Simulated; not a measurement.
## Au: the effect of target pressure

Au:

```
CELL_PARAMETERS angstrom
2.90000 0.00000 0.00000
-1.45000 2.51147 0.00000
0.00000 0.00000 4.88000
ATOMIC_POSITIONS crystal
Au 0.66667 0.33333 0.25000
Au 0.33333 0.66667 0.75000
```

This isn't the form of Au at room conditions, which is fcc.

Alike in all runs:

```yaml
Program: an electronic-structure code
Task: relaxation of cell and atoms
Functional: PBEsol
Potentials_or_basis: built-in PAW
Cutoff: "420 eV (not typed: the program's choice for these potentials)"
k_mesh: 11 × 11 × 6
Occupations: fermi-dirac, width 0.05 eV
Spin: no spin polarisation
```

Each run relaxes the cell or the atoms first.

```csv
target pressure,relaxed volume (Å³/atom)
0 GPa,17.02
2 GPa,16.83
5 GPa,16.57
10 GPa,16.19
20 GPa,15.56
30 GPa,?
```

**Question.** What does the run with target pressure 30 GPa give?

**Answer.** Relaxed volume 15.06 Å³/atom.

Worked out: In Murnaghan's law V^(-B') rises as a straight line in P. The other rows fit best with B' = 5.2, V0 = 17.02 Å³/atom and B0 = 175 GPa, which gives 15.06 Å³/atom at 30 GPa, against the run's 15.06.

Caveats: the plane-wave basis is chosen anew once the cell has moved, so the energies of steps on either side of that aren't comparable; the PAW data sets come from PBE, with cores solved anew for the run's functional, which leaves a small shift of forces and pressure; the volume moved by over 15 % (some runs).

Run times: 6 timed runs behind this (PBEsol cell relaxation; inputs of 2 atoms) took 6.5 to 7.4 s of wall time each (median 6.9 s), on 2 threads of AMD EPYC 7R43 (Zen 3). Launch command: `dft run input.yaml --threads 2 --pin off --max-ram 5632MiB --backend cpu --events-out ev --progress --plain --runs-dir out`. The hosts were shared, and the program was a development build.
